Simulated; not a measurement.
# GaSb: equation of state with rPW86-PBE

GaSb:

```
Sb Ga
1.0
     0.00000    3.05900    3.05900
     3.05900    0.00000    3.05900
     3.05900    3.05900    0.00000
Sb Ga
1 1
Direct
  0.75000 0.75000 0.75000
  0.00000 0.00000 0.00000
```

| Property | Result |
| --- | --- |
| Program | unnamed code |
| Task | equation of state |
| Functional | rPW86-PBE |
| Potentials or basis | built-in PAW |
| Cutoff | 420 eV |
| Density cutoff | 1680 eV |
| k mesh | 8 × 8 × 8 |
| Occupations | fermi-dirac, width 0.05 eV |
| Spin | no spin polarisation |

* Equilibrium volume: 31.51 Å³/atom (rough: see the caveat)
* Bulk modulus: 40 GPa (rough)

Energy against volume, from the lowest point:
```
volume (Å³/atom)  energy (meV/atom)
          26.907             106.37
          27.480              77.02
          28.052              52.97
          28.625              33.66
          29.197              18.67
          29.770               7.57
          30.342               0.00
```

All runs of the series together: 13 s on 2 threads of Arm Neoverse V1 (shared host).

Caveat: the potentials were made for another functional, which shifts forces and pressure; the minimum lies near or beyond the end of the volumes run. Spin-orbit coupling is left out, which matters for the levels of Sb.
